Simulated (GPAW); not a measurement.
# HgTe (Coloradoite) (F-43m) in GPAW: notebook, part 2 of 3

GPAW 26.7.0.

## (3) Band structure, optB88-vdW, spin-orbit coupling, no magnetisation

run.py reads:

```python
import numpy as np
import spglib
from ase import Atoms
from ase.dft.bandgap import bandgap
from ase.io import read, write
from gpaw import GPAW, PW
from gpaw.spinorbit import soc_eigenstates

atoms = read('HgTe.cif')
cell, positions, numbers = spglib.find_primitive(
    (atoms.cell[:], atoms.get_scaled_positions(), atoms.numbers), symprec=1e-4)
atoms = Atoms(numbers, cell=cell, scaled_positions=positions, pbc=True)

calc = GPAW(mode=PW(600),
            xc={'name': 'optB88-vdW', 'backend': 'libvdwxc'},
            kpts={'size': (6, 6, 6), 'gamma': True},
            occupations={'name': 'fermi-dirac', 'width': 0.05},
            nbands=18,
            convergence={'density': 1e-05, 'energy': 1e-05},
            maxiter=150,
            legacy_gpaw=True,
            txt='gpaw.txt')
atoms.calc = calc
energy = atoms.get_potential_energy()
forces = atoms.get_forces()
calc.write('gs.gpw')
write('result.traj', atoms)
print(f'Energy: {energy:.6f} eV')
print('Forces (eV/A):')
print(forces.round(4))
print('Fermi level:', round(calc.get_fermi_level(), 4), 'eV')
print(f'Gap: {bandgap(calc)[0]:.4f} eV, direct: {bandgap(calc, direct=True)[0]:.4f} eV')

path = atoms.cell.bandpath('GXWKGLUWLK,UX', npoints=60, eps=1e-4)
bs_calc = calc.fixed_density(kpts=path, symmetry='off', nbands=31,
                             convergence={'bands': 'CBM+6.0', 'eigenstates': 1e-6}, txt='bands.txt')
bs = bs_calc.band_structure()
bs.write('bs.json')
print(f'Gap on the path: {bandgap(bs_calc)[0]:.4f} eV')

soc = soc_eigenstates(bs_calc, theta=90, phi=0)
np.savetxt('soc_bands.dat', soc.eigenvalues(), fmt='%.4f')
mesh = soc_eigenstates('gs.gpw', theta=90, phi=0)
np.savetxt('soc_mesh.dat', mesh.eigenvalues(), fmt='%.4f')
print('Fermi level with spin-orbit coupling:', round(mesh.fermi_level, 4), 'eV')
```

HgTe.cif reads:

```cif
data_HgTe
_cell_length_a 6.42900000
_cell_length_b 6.42900000
_cell_length_c 6.42900000
_cell_angle_alpha 90.00000000
_cell_angle_beta 90.00000000
_cell_angle_gamma 90.00000000
_space_group_name_H-M_alt 'F-43m'
_space_group_name_Hall 'F -4 2 3'
_space_group_IT_number 216
loop_
_space_group_symop_operation_xyz
'x,y,z'
'y,-x,-z'
'-x,-y,z'
'-y,x,-z'
'x,-y,-z'
'y,x,z'
'-x,y,-z'
'-y,-x,z'
'z,x,y'
'-z,y,-x'
'z,-x,-y'
'-z,-y,x'
'-z,x,-y'
'z,y,x'
'-z,-x,y'
'z,-y,-x'
'y,z,x'
'-x,-z,y'
'-y,z,-x'
'x,-z,-y'
'-y,-z,x'
'x,z,y'
'y,-z,-x'
'-x,z,-y'
'x,y+1/2,z+1/2'
'y,-x+1/2,-z+1/2'
'-x,-y+1/2,z+1/2'
'-y,x+1/2,-z+1/2'
'x,-y+1/2,-z+1/2'
'y,x+1/2,z+1/2'
'-x,y+1/2,-z+1/2'
'-y,-x+1/2,z+1/2'
'z,x+1/2,y+1/2'
'-z,y+1/2,-x+1/2'
'z,-x+1/2,-y+1/2'
'-z,-y+1/2,x+1/2'
'-z,x+1/2,-y+1/2'
'z,y+1/2,x+1/2'
'-z,-x+1/2,y+1/2'
'z,-y+1/2,-x+1/2'
'y,z+1/2,x+1/2'
'-x,-z+1/2,y+1/2'
'-y,z+1/2,-x+1/2'
'x,-z+1/2,-y+1/2'
'-y,-z+1/2,x+1/2'
'x,z+1/2,y+1/2'
'y,-z+1/2,-x+1/2'
'-x,z+1/2,-y+1/2'
'x+1/2,y,z+1/2'
'y+1/2,-x,-z+1/2'
'-x+1/2,-y,z+1/2'
'-y+1/2,x,-z+1/2'
'x+1/2,-y,-z+1/2'
'y+1/2,x,z+1/2'
'-x+1/2,y,-z+1/2'
'-y+1/2,-x,z+1/2'
'z+1/2,x,y+1/2'
'-z+1/2,y,-x+1/2'
'z+1/2,-x,-y+1/2'
'-z+1/2,-y,x+1/2'
'-z+1/2,x,-y+1/2'
'z+1/2,y,x+1/2'
'-z+1/2,-x,y+1/2'
'z+1/2,-y,-x+1/2'
'y+1/2,z,x+1/2'
'-x+1/2,-z,y+1/2'
'-y+1/2,z,-x+1/2'
'x+1/2,-z,-y+1/2'
'-y+1/2,-z,x+1/2'
'x+1/2,z,y+1/2'
'y+1/2,-z,-x+1/2'
'-x+1/2,z,-y+1/2'
'x+1/2,y+1/2,z'
'y+1/2,-x+1/2,-z'
'-x+1/2,-y+1/2,z'
'-y+1/2,x+1/2,-z'
'x+1/2,-y+1/2,-z'
'y+1/2,x+1/2,z'
'-x+1/2,y+1/2,-z'
'-y+1/2,-x+1/2,z'
'z+1/2,x+1/2,y'
'-z+1/2,y+1/2,-x'
'z+1/2,-x+1/2,-y'
'-z+1/2,-y+1/2,x'
'-z+1/2,x+1/2,-y'
'z+1/2,y+1/2,x'
'-z+1/2,-x+1/2,y'
'z+1/2,-y+1/2,-x'
'y+1/2,z+1/2,x'
'-x+1/2,-z+1/2,y'
'-y+1/2,z+1/2,-x'
'x+1/2,-z+1/2,-y'
'-y+1/2,-z+1/2,x'
'x+1/2,z+1/2,y'
'y+1/2,-z+1/2,-x'
'-x+1/2,z+1/2,-y'
loop_
_atom_site_label
_atom_site_type_symbol
_atom_site_symmetry_multiplicity
_atom_site_Wyckoff_symbol
_atom_site_fract_x
_atom_site_fract_y
_atom_site_fract_z
_atom_site_occupancy
Hg1 Hg 4 a 0.0000000000 0.0000000000 0.0000000000 1
Te1 Te 4 c 0.2500000000 0.2500000000 0.2500000000 1
```

Potentials or basis: GPAW PAW data sets (gpaw-data 1.2.1), pw.

Started as:

```bash
OMP_NUM_THREADS=1 python run.py
```

It converged, with:

```
Free energy             : -95.5902 eV
Band gap along the path : none (metal or under the smearing width)
```

Levels at the corners of the path, in eV from the Fermi level:
| point | band 22 | band 23 | band 24 | band 25 | band 26 | band 27 |
| --- | --- | --- | --- | --- | --- | --- |
| Γ | -0.89 | -0.01 | -0.01 | -0.01 | -0.01 | 3.07 |
| X | -2.74 | -2.56 | -2.56 | 1.61 | 1.61 | 2.09 |
| W | -3.01 | -2.88 | -2.83 | 2.66 | 3.14 | 4.19 |
| K | -3.31 | -2.24 | -2.22 | 1.86 | 2.03 | 3.63 |
| Γ | -0.89 | -0.01 | -0.01 | -0.01 | -0.01 | 3.07 |
| L | -1.64 | -0.99 | -0.99 | 0.43 | 0.43 | 4.46 |
| U | -3.31 | -2.24 | -2.22 | 1.86 | 2.03 | 3.63 |
| W | -3.01 | -2.88 | -2.83 | 2.66 | 3.14 | 4.19 |
| L | -1.63 | -0.99 | -0.99 | 0.43 | 0.43 | 4.46 |
| K | -3.31 | -2.24 | -2.22 | 1.86 | 2.03 | 3.63 |
| U | -3.31 | -2.24 | -2.22 | 1.86 | 2.03 | 3.63 |
| X | -2.74 | -2.56 | -2.56 | 1.61 | 1.61 | 2.09 |

Caveat: spin-orbit coupling was added after a scalar SCF, so levels and gaps hold it while energy, forces, pressure and moments don't; this program's spin-orbit splittings come out too wide for heavy elements; the PAW data sets were made with another functional, which shifts forces and pressure a little.

## (4) Equation of state, rSCAN+D4

run.py reads:

```python
from ase.calculators.mixing import SumCalculator
from ase.eos import EquationOfState
from ase.io import Trajectory, read
from ase.units import GPa
from dftd4.ase import DFTD4
from gpaw import GPAW, PW

atoms = read('POSCAR')

traj = Trajectory('eos.traj', 'w')
volumes, energies = [], []
for x in [0.94, 0.96, 0.98, 1.0, 1.02, 1.04, 1.06]:
    a = atoms.copy()
    a.set_cell(atoms.cell * x**(1 / 3), scale_atoms=True)
    calc = GPAW(mode=PW(600),
                xc='MGGA_X_RSCAN+MGGA_C_RSCAN',
                kpts={'size': (6, 6, 6), 'gamma': True},
                occupations={'name': 'fermi-dirac', 'width': 0.05},
                nbands=18,
                convergence={'density': 1e-05, 'energy': 1e-05},
                maxiter=150,
                txt=f'eos-{x:.2f}.txt')
    a.calc = SumCalculator([calc, DFTD4(method='rscan')])
    energies.append(a.get_potential_energy())
    volumes.append(a.get_volume())
    p = -a.get_stress()[:3].mean() / GPa
    calc.write(f'eos-{x:.2f}.gpw')
    traj.write(a)
    print(f'{x:.2f} {volumes[-1]:10.4f} A^3 {energies[-1]:14.6f} eV {p:9.3f} GPa', flush=True)

v0, e0, B = EquationOfState(volumes, energies, eos='birchmurnaghan').fit()
print(f'V0 = {v0:.4f} A^3, E0 = {e0:.6f} eV, B0 = {B / GPa:.2f} GPa')
```

POSCAR reads:

```
HgTe
1.0
    0.0000000000      3.2145000000      3.2145000000
    3.2145000000      0.0000000000      3.2145000000
    3.2145000000      3.2145000000      0.0000000000
Hg Te
1 1
Direct
    0.0000000000      0.0000000000      0.0000000000
    0.7500000000      0.7500000000      0.7500000000
```

Potentials or basis: GPAW PAW data sets (gpaw-data 1.2.1), pw.

Started as:

```bash
OMP_NUM_THREADS=1 python run.py
```

Log:

```text
__  _  _
 | _ |_)|_||  |
 |__||  | ||/\| - 26.7.0

Input parameters:
  mode=PW(ecut=600.0),
  convergence={'density': 1e-05, 'energy': 1e-05},
  kpts=MonkhorstPack(size=(6, 6, 6), gamma=True),
  maxiter=150,
  nbands=18,
  occupations=Occupations(name='fermi-dirac', width=0.05),
  xc=XC(name='MGGA_X_RSCAN+MGGA_C_RSCAN')

Diagonalizing LCAO Hamiltonian
Converting LCAO to pw mode

                     Te

       Hg

Atoms  # Å, Bohr magnetons
|   | symbol |        x |        y |        z |    initial magnetic moments |
|---|--------|----------|----------|----------|-----------------------------|
| 0 |     Hg | 0.000000 | 0.000000 | 0.000000 | ( 0.0000,  0.0000,  0.0000) |
| 1 |     Te | 4.723319 | 4.723319 | 4.723319 | ( 0.0000,  0.0000,  0.0000) |

Unit cell  # Å
| periodic |        x |        y |        z |  lengths |    angles |
|----------|----------|----------|----------|----------|-----------|
|      yes | 0.000000 | 3.148880 | 3.148880 | 4.453188 | 60.000000 |
|      yes | 3.148880 | 0.000000 | 3.148880 | 4.453188 | 60.000000 |
|      yes | 3.148880 | 3.148880 | 0.000000 | 4.453188 | 60.000000 |

Number of symmetries: 24
Symmetry operations  # r_c * U_cc + t_c -> r_c
|    | kind |            matrix            |
|----|------|------------------------------|
|  0 |  E   |  1, 0, 0,  0, 1, 0,  0, 0, 1 |
|  1 |  σ   |  1, 0, 0,  0, 0, 1,  0, 1, 0 |
|  2 |  σ   |  1, 0,-1,  0, 1,-1,  0, 0,-1 |
|  3 |  C3  |  1, 0,-1,  0, 0,-1,  0, 1,-1 |
|  4 |  C3  |  1,-1, 0,  0,-1, 1,  0,-1, 0 |
|  5 |  σ   |  1,-1, 0,  0,-1, 0,  0,-1, 1 |
|  6 |  σ   |  0, 1, 0,  1, 0, 0,  0, 0, 1 |
|  7 |  C3  |  0, 1, 0,  0, 0, 1,  1, 0, 0 |
|  8 |  C2  |  0, 1,-1,  1, 0,-1,  0, 0,-1 |
|  9 |  S4  |  0, 1,-1,  0, 0,-1,  1, 0,-1 |
| 10 |  C3  |  0, 0, 1,  1, 0, 0,  0, 1, 0 |
| 11 |  σ   |  0, 0, 1,  0, 1, 0,  1, 0, 0 |
| 12 |  S4  |  0, 0,-1,  1, 0,-1,  0, 1,-1 |
| 13 |  C3  |  0, 0,-1,  0, 1,-1,  1, 0,-1 |
| 14 |  S4  |  0,-1, 1,  1,-1, 0,  0,-1, 0 |
| 15 |  C2  |  0,-1, 1,  0,-1, 0,  1,-1, 0 |
| 16 |  C3  |  0,-1, 0,  1,-1, 0,  0,-1, 1 |
| 17 |  S4  |  0,-1, 0,  0,-1, 1,  1,-1, 0 |
| 18 |  S4  | -1, 1, 0, -1, 0, 1, -1, 0, 0 |
| 19 |  C3  | -1, 1, 0, -1, 0, 0, -1, 0, 1 |
| 20 |  C3  | -1, 0, 1, -1, 1, 0, -1, 0, 0 |
| 21 |  S4  | -1, 0, 1, -1, 0, 0, -1, 1, 0 |
| 22 |  σ   | -1, 0, 0, -1, 1, 0, -1, 0, 1 |
| 23 |  C2  | -1, 0, 0, -1, 0, 1, -1, 1, 0 |

BZ-sampling:
  Number of BZ points: 216
  Number of IBZ points: 16

  Monkhorst-Pack size: [6, 6, 6]
  Monkhorst-Pack shift: [0.08333333333333333, 0.08333333333333333, 0.08333333333333333]

K-points  # in reciprocal-cell coordinates
|     |                                coordinates |     weight |
|-----|--------------------------------------------|------------|
|   0 | (  0.00000000,   0.00000000,   0.00000000) | 0.00462963 |
|   1 | (  0.16666667,   0.16666667,   0.00000000) | 0.02777778 |
|   2 | (  0.16666667,   0.16666667,   0.16666667) | 0.03703704 |
|   3 | (  0.33333333,   0.16666667,   0.16666667) | 0.05555556 |
|   4 | (  0.33333333,   0.33333333,  -0.33333333) | 0.05555556 |
|   5 | (  0.33333333,   0.33333333,   0.00000000) | 0.02777778 |
|   6 | (  0.33333333,   0.33333333,   0.16666667) | 0.11111111 |
|   7 | (  0.33333333,   0.33333333,   0.33333333) | 0.03703704 |
|   8 | (  0.50000000,   0.33333333,  -0.33333333) | 0.11111111 |
|   9 | (  0.50000000,   0.33333333,  -0.16666667) | 0.05555556 |
| ... |                                            |            |
|  15 | (  0.50000000,   0.50000000,   0.50000000) | 0.01851852 |

Plane wave coefficients: 2100
Cutoff: 600.0 eV

Spin-components: 1 (collinear spins)
Bands:           18
Projectors:      11
Spin-degeneracy: 2
Datatype:        complex128

Parallelization:
  kpt:    1
  domain: 1
  band:   1

Density:
  Valence electrons: 24.0
  Components: 1
  Grid points: [27 27 27]
  Charge: 0.0  # |e|

Potential:
  Grid points: [27 27 27]

species:
  Hg:
    name:    Mercury
    Z:       80.0
    valence: 18
    core:    62
    charge:  0.0  # [|e|]
    compensation charges:
      type: gauss
      rc: 0.41  # [Å]
      lmax: 2
    cutoffs:
      filter: 2.17  # [Å]
      core: 2.06  # [Å]
    projectors
    | kind |    occ | energy [eV] | rcut [Å] |
    |------|--------|-------------|----------|
    |   6s |  2.000 |      -6.783 |    1.307 |
    |   5p |  6.000 |     -66.572 |    1.291 |
    |   6p |  0.000 |      -1.056 |    1.291 |
    |   5d | 10.000 |      -9.891 |    1.302 |
    |    s |        |      20.429 |    1.307 |
    |    d |        |      17.320 |    1.302 |

    Using partial waves for Hg as LCAO basis

  Te:
    name:    Tellurium
    Z:       52.0
    valence: 6
    core:    46
    charge:  0.0  # [|e|]
    compensation charges:
      type: gauss
      rc: 0.36  # [Å]
      lmax: 2
    cutoffs:
      filter: 2.09  # [Å]
      core: 3.17  # [Å]
    projectors
    | kind |    occ | energy [eV] | rcut [Å] |
    |------|--------|-------------|----------|
    |   5s |  2.000 |     -15.089 |    1.180 |
    |   5p |  4.000 |      -5.955 |    1.196 |
    |    s |        |      12.123 |    1.180 |
    |    p |        |      21.256 |    1.196 |
    |    d |        |       0.000 |    1.238 |

    Using partial waves for Te as LCAO basis

Reference energy: -717946.462161  # eV

eigensolver:
  PPCG
  Converge bands: occupied
  niter=2

density mixing:
  MSR1-Mixer
  Pratt-step length: 0.05
  Maximum mixing coefficient: 0.75
  Old densities: 10
  SVD Regularization: 0.005
  Good broyden scale: 1.0
  Trust region scale: 1.0
  Backstep threshold: 4.0
  History deletion threshold: 6.0
  Fourier metric: weight=20.0, sigma=0.015

occupation numbers:
  Fermi-Dirac:
    width: 0.0500  # eV

poisson solver:
  ecut: 4800.0  # eV

xc functional:
  name: MGGA_X_RSCAN+MGGA_C_RSCAN with 2 nearest neighbor stencil

convergence criteria:
- Maximum integral of absolute [dens]ity change: 1e-05 electrons / valence electron
- Maximum [total energy] change in last 3 cyles: 1e-05 eV / valence electron
- Maximum integral of absolute [eigenst]ate change: 4e-08 eV^2 / valence electron
maximum number of iterations: 150

SCF iterations
|iter     | |      energy | eigst |  dens |
|---------|-|-------------|-------|-------|
|iter:   1| | -105.983860 | +0.02 |       |
|iter:   2| |  -99.023762 | -1.39 | -1.46 |
|iter:   3| |  -99.014887 | -2.36 | -1.49 |
|iter:   4| |  -99.041514 | -2.59 | -1.62 |
|iter:   5| |  -99.081850 | -2.73 | -1.78 |
|iter:   6| |  -99.101422 | -2.76 | -2.02 |
|iter:   7| |  -99.101484 | -4.44 | -2.45 |
|iter:   8| |  -99.100541 | -4.52 | -2.45 |
|iter:   9| |  -99.100268 | -4.69 | -2.61 |
|iter:  10| |  -99.100211 | -5.12 | -2.89 |
|iter:  11| |  -99.100210c| -5.82 | -3.51 |
|iter:  12| |  -99.100210c| -7.27 | -4.47 |
|iter:  13| |  -99.100210c| -7.69c| -5.05c|

Converged in 13 steps
Energy contributions relative to reference atoms: (reference = -717946.462161)

Energy contributions:
  Kinetic:          52.125868
  Coulomb:         -44.359440
  Zero:             -2.155500
  External:          0.000000
  Xc:             -104.710619
  Entropy:          -0.001037
  Spinorbit:         0.000000
  ----------------------------
  Free energy:     -99.100729
  Extrapolated:    -99.100210

dipole moment: (-16.793202, -16.793202, -16.793202)  # |e|*Ang

Fermi level: 5.271
Eigenvalues  # (at kpt = [0.000, 0.000, 0.000])
| band index |      eig [eV] | occ [0-2] |
|------------|---------------|-----------|
|          0 |       -60.364 |     2.000 |
|        ... |               |           |
|          5 |        -3.086 |     2.000 |
|          6 |        -3.086 |     2.000 |
|          7 |        -2.444 |     2.000 |
|          8 |        -2.444 |     2.000 |
|          9 |         5.177 |     1.736 |
|         10 |         5.226 |     1.425 |
|         11 |         5.226 |     1.425 |
|         12 |         5.226 |     1.425 |
|         13 |         9.672 |     0.000 |
|         14 |         9.672 |     0.000 |
|         15 |         9.672 |     0.000 |
|         16 |        12.122 |     0.000 |
|         17 |        15.526 |     0.000 |

No gap
No difference between direct/indirect transitions

Stress tensor  # eV/Ang^3
|         x |         y |         z |
|-----------|-----------|-----------|
| -0.046376 | -0.000000 | -0.000000 |
| -0.000000 | -0.046376 |  0.000000 |
| -0.000000 |  0.000000 | -0.046376 |

# Writing to eos-0.94.gpw (mode='')
```

Results:

* Equilibrium volume: 35.15 Å³/atom (rough: see the caveat)
* Bulk modulus: 41 GPa (rough)

Energy against volume, from the lowest point:
```
volume (Å³/atom)  energy (meV/atom)
          31.223              71.75
          31.887              47.46
          32.551              28.87
          33.215              15.35
          33.880               6.35
          34.544               1.36
          35.208               0.00
```

Caveat: the minimum lies near or beyond the end of the volumes run; the PAW data sets were made with another functional, which shifts forces and pressure a little. The run has no spin-orbit coupling, so splittings on Hg, Te are missing.

(Part 2 of 3 ends here.)
